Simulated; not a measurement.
# RbCl: energies, forces and stress near the listed structure

A set of self-consistent runs on RbCl under moves of single atoms, further strains and shifts, swapped elements, other functionals, to map its energy surface near the listed cell.

Method: DFT PBE, scalar-relativistic, plane waves, PAW.

### 1 The starting structure

It takes space group Pm-3m (No. 221, cubic). Conventional cell: a = 3.936 Å, b = 3.936 Å, c = 3.936 Å, α = 90.00°, β = 90.00°, γ = 90.00°. Rb (site symmetry m-3m) has 8 Cl at 3.41 Å as nearest neighbours. Around Cl (site symmetry m-3m) lie 8 Rb at 3.41 Å.

Coordinates:

```
Rb Cl
1.0
     3.93597    0.00000    0.00000
     0.00000    3.93597    0.00000
     0.00000    0.00000    3.93597
Rb Cl
1 1
Direct
  0.00000 0.00000 0.00000
  0.50000 0.50000 0.50000
```

The structure comes from the Materials Project (structure only).

### 2 Another functional, on a distorted cell: r2SCAN

Against the listed cell: strain xx, yy, zz, yz, xz, xy = +0.3, +0.3, +0.3, +0.0, +0.0, +0.0 %.

input.yaml reads:

```yaml
crystal:
  lattice:
    - [3.947581623, 0.0, 0.0]
    - [0.0, 3.947581623, 0.0]
    - [0.0, 0.0, 3.947581623]
  atoms:
    - { symbol: Rb, position: [0.0, 0.0, 0.0] }
    - { symbol: Cl, position: [0.5, 0.5, 0.5] }
basis:
  ecutwfc: 500
kpoints:
  mp_grid: { grid: [6, 6, 6] }
hamiltonian:
  xc: r2scan
scf:
  occupations: { method: gaussian, width: 0.02 }
output:
  forces: true
  stress: true
  eigenvalues: true
```

The run is started by

```
$ dft run input.yaml --threads 1 --pin off --max-ram 1331MiB --backend cpu --events-out ev --progress --plain --runs-dir out
```

Output, shortened:

```text
Warning: RAYON_NUM_THREADS=1 ignored (pool sized by the plan → 1); use --threads N
[...]
Pseudopotentials: kind: paw
Pseudopotential: Rb, paw, valence charge 9, recommended cutoff 500 eV (meta_gga), Rb.paw
Pseudopotential: Cl, paw, valence charge 7, recommended cutoff 500 eV (meta_gga), Cl.paw
Functional definition: r2SCAN
[...]
Crystal: 2 atoms, lattice volume = 61.517 Å³
Basis set: ecut = 500 eV, 1551 PW (Γ), exchange–correlation on 120×120×120 points (64 copies of the dense FFT grid, shifted against one another)
Bands: 12, of which v1, the nominal top of the filled ones, is band 8 counted from 1 (7 counted from 0)
Symmetry: 48 space group operations
Space group: Pm-3m (ITA 221), of the structure as read, at distance tolerance 3.9e-5 Å
k-points: 20 of 216
[...]
SCF iter   1: F=—  HF=-4365.905009 eV  |F-HF|=—  |Δ(HF+E_count)|=         —  Δρ=4.14e-3  dr2=5.09e-3  dr2_τ=1.72e-3  ethr=1.77e-3  ⟨swp⟩=9.1  Hψ=1789  notcnv=0
[...]
SCF iter   6: F=-4365.922313 eV  HF=-4365.922313 eV  |F-HF|=2.45e-9  |Δ(HF+E_count)|=   3.34e-8  Δρ=3.37e-6  dr2=3.64e-9  dr2_τ=3.43e-9  ethr=1.61e-10  ⟨swp⟩=3.3  Hψ=1086  notcnv=0
[...]
SCF converged after 6 iterations
Free energy (F): -4365.922313 eV
[...]
E sigma→0 (E₀):  -4365.922313 eV
Fermi energy:    5.002682 eV
[...]
--- Forces (eV/Å), atoms counted from 1 ---
  atom   1  Rb    -0.00000000     0.00000000    -0.00000000
  atom   2  Cl     0.00000000     0.00000000    -0.00000000
[...]
--- Stress (GPa, compression-positive) ---
       -0.228035       0.000000       0.000000
        0.000000      -0.228035       0.000000
        0.000000       0.000000      -0.228035
  P = ⅓ Tr σ = -0.2280 GPa (-2.280 kbar)
--- Band table (eV; the first three rows and the last of 20) ---
  k-point 0: bands = ["-23.2039", "-10.7747", "-6.5610", "-6.5610", "-6.5610", "2.0573", "2.0573", "2.0573", "7.8549", "8.9482", "8.9482", "13.8842"]
[...]
```

It took 2.8 s on 1 thread of an Arm CPU, shared host; peak memory 0.4 GiB.

### 3 Changing settings: xc lda, occupations.method cold, occupations.width 0.001

Changes to input.yaml since step 2:

```diff
@@ -13,8 +13,8 @@
 hamiltonian:
-  xc: r2scan
+  xc: lda
 scf:
-  occupations: { method: gaussian, width: 0.02 }
+  occupations: { method: cold, width: 0.001 }
 output:
   forces: true
+  eigenvalues: true
   stress: true
-  eigenvalues: true
```

The run is started by

```
$ dft run input.yaml --threads 1 --pin off --max-ram 1331MiB --backend cpu --events-out ev --progress --plain --runs-dir out
```

Output, shortened:

```text
Warning: RAYON_NUM_THREADS=1 ignored (pool sized by the plan → 1); use --threads N
[...]
Pseudopotentials: kind: paw
Pseudopotential: Rb, paw, valence charge 9, recommended cutoff 420 eV (normal), Rb.paw
Pseudopotential: Cl, paw, valence charge 7, recommended cutoff 420 eV (normal), Cl.paw
Functional definition: SPW92
[...]
Crystal: 2 atoms, lattice volume = 61.517 Å³
Basis set: ecut = 500 eV, 1551 PW (Γ)
Bands: 12, of which v1, the nominal top of the filled ones, is band 8 counted from 1 (7 counted from 0)
Symmetry: 48 space group operations
Space group: Pm-3m (ITA 221), of the structure as read, at distance tolerance 3.9e-5 Å
k-points: 20 of 216
[...]
SCF iter   1: F=—  HF=-4218.696003 eV  |F-HF|=—  |Δ(HF+E_count)|=         —  Δρ=6.20e-3  dr2=2.71e-2  ethr=1.77e-3  ⟨swp⟩=8.6  Hψ=1743  notcnv=0
[...]
Free energy (F): -4218.688091 eV
[...]
E sigma→0 (E₀):  -4218.688091 eV
Fermi energy:    4.515090 eV
Step filling:    the computed levels leave a gap of 4.4859 eV = 4485.9 smearing widths at the electron count; against every level under it full and every level over it empty, smearing changes F+E_penalty+E_count by +0.00e0 meV and its σ→0 estimate by +0.00e0 meV
[...]
--- Forces (eV/Å), atoms counted from 1 ---
  atom   1  Rb     0.00000000     0.00000000     0.00000000
  atom   2  Cl     0.00000000    -0.00000000    -0.00000000
[...]
--- Stress (GPa, compression-positive) ---
       -2.456518       0.000000       0.000000
        0.000000      -2.456518       0.000000
        0.000000       0.000000      -2.456518
  P = ⅓ Tr σ = -2.4565 GPa (-24.565 kbar)
--- Band table (eV; the first three rows and the last of 20) ---
  k-point 0: bands = ["-22.2232", "-10.0472", "-6.1341", "-6.1341", "-6.1341", "2.1745", "2.1745", "2.1745", "6.7574", "8.2056", "8.2056", "13.0709"]
[...]
```

Run time: 1.3 s. Hardware: 1 thread of an Arm CPU, shared host; peak memory 0.28 GiB.

```tsv
run	ending	energy change	pressure (GPa)	gap (eV)	force (eV/Å)	cycles	time
step 2	converged	-	-0.2	5.70	0.00	6	2.8 s
variant	converged	not comparable	-2.5	4.49	0.00	6	1.3 s
```

Total energies don't compare across a change of functional; the pressure goes from -0.2 to -2.5 GPa and the gap on the mesh goes from 5.70 to 4.49 eV. The smearing changed too. Cost: 1.3 s against 2.8 s.

### 4 Substitution of an element, cell strained: Cl → Br, first probe

Against the listed cell: Br takes all sites of Cl, and lengths are scaled by 1.034 as a first guess of the size; strain xx, yy, zz, yz, xz, xy = +1.4, +1.4, +1.4, +0.0, +0.0, +0.0 %.

input.yaml reads:

```yaml
crystal:
  lattice:
    - [4.1235124152, 0.0, 0.0]
    - [0.0, 4.1235124152, 0.0]
    - [0.0, 0.0, 4.1235124152]
  atoms:
    - { symbol: Rb, position: [0.0, 0.0, 0.0] }
    - { symbol: Br, position: [0.5, 0.5, 0.5] }
basis:
  ecutwfc: 420
kpoints:
  mp_grid: { grid: [4, 4, 4] }
hamiltonian:
  xc: pbe
scf:
  occupations: { method: gaussian, width: 0.1 }
output:
  forces: true
  stress: true
  eigenvalues: true
```

The run is started by

```
$ dft run input.yaml --threads 1 --pin off --max-ram 1331MiB --backend cpu --events-out ev --progress --plain --runs-dir out
```

Output, shortened:

```text
[...]
SCF converged after 7 iterations
Free energy (F): -6053.948320 eV
[...]
E sigma→0 (E₀):  -6053.948320 eV
Fermi energy:    4.804637 eV
[...]
--- Forces (eV/Å), atoms counted from 1 ---
  atom   1  Rb    -0.00000000     0.00000000     0.00000000
  atom   2  Br     0.00000000    -0.00000000     0.00000000
[...]
--- Stress (GPa, compression-positive) ---
        0.857059       0.000000       0.000000
        0.000000       0.857059       0.000000
        0.000000       0.000000       0.857059
  P = ⅓ Tr σ = 0.8571 GPa (8.571 kbar)
--- Band table (eV; the first three rows and the last of 10) ---
  k-point 0: bands = ["-22.3473", "-9.8594", "-6.3271", "-6.3271", "-6.3271", "2.6068", "2.6068", "2.6068", "6.8469", "8.3385", "8.3385", "12.6928"]
[...]
```

Run time: 0.78 s. Hardware: 1 thread of an Arm CPU, shared host; peak memory 0.27 GiB.

### 5 One element swapped, cell strained: Cl → Br

Changes to input.yaml since step 4:

```diff
@@ -11,3 +11,3 @@
 kpoints:
-  mp_grid: { grid: [4, 4, 4] }
+  mp_grid: { grid: [6, 6, 6] }
 hamiltonian:
@@ -15,3 +15,3 @@
 scf:
-  occupations: { method: gaussian, width: 0.1 }
+  occupations: { method: gaussian, width: 0.02 }
 output:
@@ -20 +20,2 @@
   eigenvalues: true
+  populations: true
```

The run is started by

```
$ dft run input.yaml --threads 1 --pin off --max-ram 1331MiB --backend cpu --events-out ev --progress --plain --runs-dir out
```

Output, shortened:

```text
Warning: RAYON_NUM_THREADS=1 ignored (pool sized by the plan → 1); use --threads N
[...]
Pseudopotentials: kind: paw
Pseudopotential: Rb, paw, valence charge 9, recommended cutoff 420 eV (normal), Rb.paw
Pseudopotential: Br, paw, valence charge 7, recommended cutoff 420 eV (normal), Br.paw
Functional definition: PBE
[...]
Crystal: 2 atoms, lattice volume = 70.114 Å³
Basis set: ecut = 420 eV, 1357 PW (Γ), exchange–correlation on 60×60×60 points (8 copies of the dense FFT grid, shifted against one another)
Bands: 12, of which v1, the nominal top of the filled ones, is band 8 counted from 1 (7 counted from 0)
Symmetry: 48 space group operations
Space group: Pm-3m (ITA 221), of the structure as read, at distance tolerance 4.1e-5 Å
k-points: 20 of 216
[...]
SCF iter   1: F=—  HF=-6053.950489 eV  |F-HF|=—  |Δ(HF+E_count)|=         —  Δρ=3.21e-4  dr2=6.81e-5  ethr=1.77e-3  ⟨swp⟩=8.7  Hψ=1724  notcnv=0
[...]
SCF iter   6: F=-6053.950906 eV  HF=-6053.950906 eV  |F-HF|=7.98e-9  |Δ(HF+E_count)|=   4.24e-8  Δρ=3.16e-6  dr2=1.08e-8  ethr=6.25e-10  ⟨swp⟩=5.6  Hψ=1039  notcnv=0
[...]
SCF converged after 6 iterations
Free energy (F): -6053.950906 eV
[...]
E sigma→0 (E₀):  -6053.950906 eV
Fermi energy:    4.801189 eV
[...]
--- Forces (eV/Å), atoms counted from 1 ---
  atom   1  Rb    -0.00000000     0.00000000    -0.00000000
  atom   2  Br     0.00000000     0.00000000     0.00000000
[...]
--- Stress (GPa, compression-positive) ---
        0.836443       0.000000       0.000000
       -0.000000       0.836443       0.000000
        0.000000       0.000000       0.836443
  P = ⅓ Tr σ = 0.8364 GPa (8.364 kbar)
--- Band table (eV; the first three rows and the last of 20) ---
  k-point 0: bands = ["-22.3459", "-9.8633", "-6.3258", "-6.3258", "-6.3258", "2.6037", "2.6037", "2.6037", "6.8458", "8.3379", "8.3379", "12.6932"]
[...]
--- Löwdin populations: 2 sites ---
  site symbol       q [e]
     0     Rb      8.2790
     1     Br      7.6588
  spilling = 0.003882 (of n_electrons = 16.000000)
```

Wall time 1.4 s (1 thread of an Arm CPU, shared host); peak memory 0.29 GiB.

By site:

```tsv
atom	Löwdin electrons
Rb1	8.28
Br2	7.66
```

### 6 A distortion that keeps the symmetry

What differs from the listed cell: strain xx, yy, zz, yz, xz, xy = +3.4, +3.4, +3.4, +0.0, +0.0, +0.0 %.

input.yaml reads:

```yaml
crystal:
  lattice:
    - [4.0689275938, 0.0, 0.0]
    - [0.0, 4.0689275938, 0.0]
    - [0.0, 0.0, 4.0689275938]
  atoms:
    - { symbol: Rb, position: [0.0, 0.0, 0.0] }
    - { symbol: Cl, position: [0.5, 0.5, 0.5] }
basis:
  ecutwfc: 420
kpoints:
  mp_grid: { grid: [6, 6, 6] }
hamiltonian:
  xc: pbe
scf:
  occupations: { method: gaussian, width: 0.02 }
output:
  forces: true
  stress: true
  eigenvalues: true
  populations: true
  write_density: true
  write_potential: true
  elf: true
  volumetric_format: npy
```

The run is started by

```
$ dft run input.yaml --threads 1 --pin off --max-ram 1331MiB --backend cpu --events-out ev --progress --plain --runs-dir out
```

Output:

```text
Warning: RAYON_NUM_THREADS=1 ignored (pool sized by the plan → 1); use --threads N
Engine: dft, aarch64-unknown-linux-gnu
Pseudopotentials: kind: paw
Pseudopotential: Rb, paw, valence charge 9, recommended cutoff 420 eV (normal), Rb.paw
Pseudopotential: Cl, paw, valence charge 7, recommended cutoff 420 eV (normal), Cl.paw
Functional definition: PBE
  parameter kappa = 0.804
  parameter beta = 0.06672455060314922
  exchange = pbe_x(kappa = kappa, mu = beta*pi^2/3)
  correlation = pbe_c(beta = beta)
Crystal: 2 atoms, lattice volume = 67.366 Å³
Basis set: ecut = 420 eV, 1357 PW (Γ), exchange–correlation on 60×60×60 points (8 copies of the dense FFT grid, shifted against one another)
Bands: 12, of which v1, the nominal top of the filled ones, is band 8 counted from 1 (7 counted from 0)
Symmetry: 48 space group operations
Space group: Pm-3m (ITA 221), of the structure as read, at distance tolerance 4.1e-5 Å
k-points: 20 of 216
Non-local potential: Rb, projectors of the file, l = 0: 3, l = 1: 2, l = 2: 2
Non-local potential: Cl, projectors of the file, l = 0: 2, l = 1: 2, l = 2: 2
PAW form: soft (Blöchl's): semilocal exchange-correlation on the pseudo side does not see the compensation charge
PAW one-centre angular grid: Rb, 110 points (default); XC on 64 Gauss nodes
PAW one-centre angular grid: Cl, 110 points (default); XC on 64 Gauss nodes
Initial density: superposition of atomic densities (neutral atoms: chi_scale 0, normalization atom), corrected by the library's trained network
Initial wavefunctions: pseudopotential atomic-orbital guess
Functional: x = pbe(κ = 0.804, μ = 0.2195149727645171), c = pbe(β = 0.06672455060314922)
SCF iter   1: F=—  HF=-4350.634116 eV  |F-HF|=—  |Δ(HF+E_count)|=         —  Δρ=2.71e-4  dr2=4.59e-5  ethr=1.77e-3  ⟨swp⟩=8.6  Hψ=1737  notcnv=0
preconditioner: auto → none  [insulator: Δε(μ)=4.551 eV  Ē_g=13.709 eV  σ=0.020 eV  W_gap=1.00  n_scr=6 (ndim 8)  ℏωp=16.9 eV  f_vac=0.000  D(μ)=0.00/eV (n_scr^D=0)  ε∞_Penn≈2.5]
SCF iter   2: F=—  HF=-4350.634694 eV  |F-HF|=—  |Δ(HF+E_count)|=   5.79e-4  Δρ=1.89e-4  dr2=3.53e-5  ethr=2.87e-7  ⟨swp⟩=3.5  Hψ=763  notcnv=0
SCF iter   3: F=—  HF=-4350.634738 eV  |F-HF|=—  |Δ(HF+E_count)|=   4.35e-5  Δρ=1.34e-4  dr2=1.58e-5  ethr=2.21e-7  ⟨swp⟩=2.0  Hψ=380  notcnv=0
SCF iter   4: F=—  HF=-4350.634736 eV  |F-HF|=—  |Δ(HF+E_count)|=   1.89e-6  Δρ=3.59e-5  dr2=9.07e-7  ethr=9.88e-8  ⟨swp⟩=2.0  Hψ=299  notcnv=0
SCF iter   5: F=—  HF=-4350.634737 eV  |F-HF|=—  |Δ(HF+E_count)|=   1.21e-6  Δρ=9.94e-6  dr2=1.09e-7  ethr=5.67e-9  ⟨swp⟩=2.0  Hψ=378  notcnv=0
SCF iter   6: F=-4350.634737 eV  HF=-4350.634737 eV  |F-HF|=9.63e-9  |Δ(HF+E_count)|=   3.25e-8  Δρ=3.28e-6  dr2=1.19e-8  ethr=6.25e-10  ⟨swp⟩=9.3  Hψ=1467  notcnv=0
SCF 1 converged in 6 iterations: F = -4350.634737 eV  dr2 = 1.19e-8
SCF converged after 6 iterations
Free energy (F): -4350.634737 eV
Harris-Foulkes:  -4350.634737 eV  (|F-HF|=9.63e-9)
Internal energy: -4350.634737 eV  (E = F + TS)
E sigma→0 (E₀):  -4350.634737 eV
Fermi energy:    4.139814 eV
--- Per-component energies (eV) ---
  E_band       = -100.115472
  E_kinetic    = 353.842862
  E_local      = -755.671170  (includes V_loc(G=0)·N_el)
  E_nonlocal   = 201.392859
  E_hartree    = 197.033079
  E_xc         = -238.500954
  E_vxc        = -259.920382  (∫ρ·V_xc dr)
  E_paw        = -3277.273240  (= ΣΔE_a)
  E_vpaw       = -33.824389  (= ΣTr[D̂ρ^β])
  E_aug_tail   = 0.000088  (compensation charges beyond the density's cutoff)
  E_ewald      = -831.458261
  E_smearing   = -0.000000  (= −TS)
  E_closure    = 0.000000  (closes the sum)
  Σ components = -4350.634737   (vs F -4350.634737, Δ=0.00e0)
--- Forces (eV/Å), atoms counted from 1 ---
  atom   1  Rb    -0.00000000    -0.00000000     0.00000000
  atom   2  Cl     0.00000000    -0.00000000    -0.00000000
  max |Σ_I F_I| component: 1.56e-29 eV/Å
--- Stress (GPa, compression-positive) ---
       -0.728758       0.000000       0.000000
       -0.000000      -0.728758       0.000000
        0.000000       0.000000      -0.728758
  P = ⅓ Tr σ = -0.7288 GPa (-7.288 kbar)
--- Band table (eV; the first three rows and the last of 20) ---
  k-point 0: bands = ["-22.8846", "-10.3928", "-6.8284", "-6.8284", "-6.8284", "1.7639", "1.7639", "1.7639", "6.4172", "8.1483", "8.1483", "12.4754"]
  k-point 1: bands = ["-22.8788", "-10.3931", "-6.8782", "-6.8166", "-6.8166", "1.4003", "1.7486", "1.7486", "7.0035", "8.3499", "8.6477", "12.3102"]
  k-point 2: bands = ["-22.8672", "-10.3957", "-6.9694", "-6.7927", "-6.7927", "0.8104", "1.7165", "1.7165", "8.3015", "8.8947", "9.6018", "12.1215"]
  k-point 19: bands = ["-22.8194", "-10.1574", "-7.0749", "-7.0749", "-7.0749", "0.8522", "0.8522", "0.8522", "11.0770", "11.0770", "11.0770", "11.1253"]
--- Löwdin populations: 2 sites ---
  site symbol       q [e]
     0     Rb      8.2236
     1     Cl      7.7160
  spilling = 0.003775 (of n_electrons = 16.000000)
```

Wall time 1.5 s (1 thread of an Arm CPU, shared host); peak memory 0.29 GiB.

Per atom:

```tsv
atom	Löwdin electrons
Rb1	8.22
Cl2	7.72
```

Density in a lattice plane of the grid's cell (edges 4.07 and 4.07 Å, at 0.000 of the third edge), which holds Rb.

Values in e/Å³, 12 rows by 12 columns:
```
1.86 2.07 1.40 0.46 0.10 0.03 0.01 0.03 0.10 0.46 1.40 2.07
1.69 1.40 0.74 0.23 0.06 0.02 0.01 0.02 0.06 0.23 0.74 1.40
0.59 0.46 0.23 0.09 0.03 0.02 0.02 0.02 0.03 0.09 0.23 0.46
0.12 0.10 0.06 0.03 0.02 0.02 0.02 0.02 0.02 0.03 0.06 0.10
0.03 0.03 0.02 0.02 0.02 0.02 0.02 0.02 0.02 0.02 0.02 0.03
0.01 0.01 0.01 0.02 0.02 0.02 0.03 0.02 0.02 0.02 0.01 0.01
0.03 0.03 0.02 0.02 0.02 0.02 0.02 0.02 0.02 0.02 0.02 0.03
0.12 0.10 0.06 0.03 0.02 0.02 0.02 0.02 0.02 0.03 0.06 0.10
0.59 0.46 0.23 0.09 0.03 0.02 0.02 0.02 0.03 0.09 0.23 0.46
1.69 1.40 0.74 0.23 0.06 0.02 0.01 0.02 0.06 0.23 0.74 1.40
1.86 2.07 1.40 0.46 0.10 0.03 0.01 0.03 0.10 0.46 1.40 2.07
0.86 1.86 1.69 0.59 0.12 0.03 0.01 0.03 0.12 0.59 1.69 1.86
```
Columns run along the first of these edges and rows up along the second, over one cell in 12 and 12 even steps from the bottom left corner. Atoms in the plane (fractional): Rb at (0.00, 0.00).

ELF in the same plane.

Values, 12 rows by 12 columns:
```
0.39 0.68 0.87 0.80 0.38 0.04 0.00 0.04 0.38 0.80 0.87 0.68
0.85 0.87 0.84 0.62 0.14 0.02 0.01 0.02 0.14 0.62 0.84 0.87
0.84 0.80 0.62 0.24 0.03 0.01 0.01 0.01 0.03 0.24 0.62 0.80
0.49 0.38 0.14 0.03 0.01 0.01 0.02 0.01 0.01 0.03 0.14 0.38
0.05 0.04 0.02 0.01 0.01 0.02 0.02 0.02 0.01 0.01 0.02 0.04
0.00 0.00 0.01 0.01 0.02 0.02 0.02 0.02 0.02 0.01 0.01 0.00
0.05 0.04 0.02 0.01 0.01 0.02 0.02 0.02 0.01 0.01 0.02 0.04
0.49 0.38 0.14 0.03 0.01 0.01 0.02 0.01 0.01 0.03 0.14 0.38
0.84 0.80 0.62 0.24 0.03 0.01 0.01 0.01 0.03 0.24 0.62 0.80
0.85 0.87 0.84 0.62 0.14 0.02 0.01 0.02 0.14 0.62 0.84 0.87
0.39 0.68 0.87 0.80 0.38 0.04 0.00 0.04 0.38 0.80 0.87 0.68
0.01 0.39 0.85 0.84 0.49 0.05 0.00 0.05 0.49 0.84 0.85 0.39
```
Columns run along the first of these edges and rows up along the second, over one cell in 12 and 12 even steps from the bottom left corner. Atoms in the plane (fractional): Rb at (0.00, 0.00).

Both are smooth fields of the valence electrons: close to the nuclei they are not physical.

The highest ELF values outside the cores: 0.87 in the shell around Cl, 0.8 Å from Cl.

### 7 A single atom displaced

Against the listed cell: atom 2 (Cl) moved by 0.15 Å.

input.yaml reads:

```yaml
crystal:
  lattice:
    - [3.93597051, 0.0, 0.0]
    - [0.0, 3.93597051, 0.0]
    - [0.0, 0.0, 3.93597051]
  atoms:
    - { symbol: Rb, position: [0.0, 0.0, 0.0] }
    - { symbol: Cl, position: [0.5225204939, 0.5263645268, 0.4841843327] }
basis:
  ecutwfc: 420
kpoints:
  mp_grid: { grid: [6, 6, 6] }
hamiltonian:
  xc: pbe
scf:
  occupations: { method: gaussian, width: 0.02 }
output:
  forces: true
  stress: true
  eigenvalues: true
```

The run is started by

```
$ dft run input.yaml --threads 1 --pin off --max-ram 1331MiB --backend cpu --events-out ev --progress --plain --runs-dir out
```

Output, shortened:

```text
Warning: RAYON_NUM_THREADS=1 ignored (pool sized by the plan → 1); use --threads N
[...]
Pseudopotentials: kind: paw
Pseudopotential: Rb, paw, valence charge 9, recommended cutoff 420 eV (normal), Rb.paw
Pseudopotential: Cl, paw, valence charge 7, recommended cutoff 420 eV (normal), Cl.paw
Functional definition: PBE
[...]
Crystal: 2 atoms, lattice volume = 60.976 Å³
Basis set: ecut = 420 eV, 1213 PW (Γ), exchange–correlation on 54×54×54 points (8 copies of the dense FFT grid, shifted against one another)
Bands: 12, of which v1, the nominal top of the filled ones, is band 8 counted from 1 (7 counted from 0)
Symmetry: 1 space group operations
Space group: P1 (ITA 1), of the structure as read, at distance tolerance 3.9e-5 Å
k-points: 112 of 216 (time reversal used)
[...]
SCF iter   1: F=—  HF=-4350.623336 eV  |F-HF|=—  |Δ(HF+E_count)|=         —  Δρ=3.65e-4  dr2=9.99e-5  ethr=1.77e-3  ⟨swp⟩=8.8  Hψ=9933  notcnv=0
[...]
SCF iter   6: F=-4350.623727 eV  HF=-4350.623727 eV  |F-HF|=2.25e-10  |Δ(HF+E_count)|=   1.42e-8  Δρ=1.43e-6  dr2=6.87e-10  ethr=4.94e-11  ⟨swp⟩=2.0  Hψ=4826  notcnv=0
[...]
SCF converged after 6 iterations
Free energy (F): -4350.623727 eV
[...]
E sigma→0 (E₀):  -4350.623727 eV
Fermi energy:    5.100189 eV
[...]
--- Forces (eV/Å), atoms counted from 1 ---
  atom   1  Rb     0.08323827     0.09650673    -0.05924516
  atom   2  Cl    -0.08323845    -0.09650729     0.05924583
[...]
--- Stress (GPa, compression-positive) ---
        1.072104       0.121394      -0.074321
        0.121394       1.063885      -0.086267
       -0.074321      -0.086267       1.083759
  P = ⅓ Tr σ = 1.0732 GPa (10.732 kbar)
--- Band table (eV; the first three rows and the last of 112) ---
  k-point 0: bands = ["-21.9215", "-9.7759", "-5.8366", "-5.8361", "-5.8353", "2.5150", "2.5186", "2.5267", "7.5903", "8.8767", "8.8929", "13.5677"]
[...]
```

Run time: 7.6 s. Hardware: 1 thread of an Arm CPU, shared host; peak memory 0.37 GiB.

(Continued in part 2 of 2.)
